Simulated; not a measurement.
# Kick test of a cell of SiRu2

The structure comes from a generated guess, relaxed at this level; another structure or a mixture of phases may lie lower.

These are results of an electronic-structure code, DFT PBE, scalar-relativistic, plane waves, PAW, not measurements. Settings: cutoff 420 eV, Γ-centred mesh 14×14×14 on the computed 3-atom cell, Gaussian smearing of 0.10 eV; no spin polarisation.

The cell below (3 atoms, space group F-43m (No. 216)) is relaxed within its symmetry.

```cif
data_structure
_symmetry_space_group_name_H-M 'P 1'
_symmetry_Int_Tables_number 1
_cell_length_a 4.0587
_cell_length_b 4.0587
_cell_length_c 4.0587
_cell_angle_alpha 60.000
_cell_angle_beta 60.000
_cell_angle_gamma 60.000
_cell_volume 47.28
loop_
_atom_site_label
_atom_site_type_symbol
_atom_site_fract_x
_atom_site_fract_y
_atom_site_fract_z
_atom_site_occupancy
Si1 Si 0.00000 0.00000 0.00000 1
Ru1 Ru 0.25000 0.25000 0.25000 1
Ru2 Ru 0.50000 0.50000 0.50000 1
```

For the test a repeat of it with 6 atoms (edges 4.06, 4.06, 7.03 Å) was strained at random (σ = 1.5 % a component), the atoms were moved at random (σ = 0.05 Å), and all was relaxed again on a coarse 6×6×6 mesh (in the run’s order of axes) with 0.20 eV smearing, with no symmetry imposed.

Problem. Does it come back?

Solution. It returns, within 1 meV/atom of the unmoved cell on that mesh and with the same symmetry when read at 0.1 Å (F222 at 0.01 Å, so small strains and shifts remain). No instability shows in this cell; modes of other wave vectors, which need another repeat, aren't tested. Another cell of SiRu2 relaxed alike, in Pnma (a Materials Project cell), lies 0.41 eV/atom lower, so this cell isn't the stable form at this level.

Wall-clock times, where recorded: PBE single point (6 atoms), 6.6 s; PBE cell relaxation (3 runs, 3 to 12 atoms), 45 s to 8.3 min each. They ran on one thread of Intel Xeon Platinum 8488C (Sapphire Rapids). Launch command: `dft run input.yaml --threads 1 --pin off --max-ram 2560MiB --backend cpu --events-out ev --progress --plain --runs-dir out`. The times give a sense of scale, and aren't a controlled comparison. The hosts were shared, so the times are rough. The program was a development build.
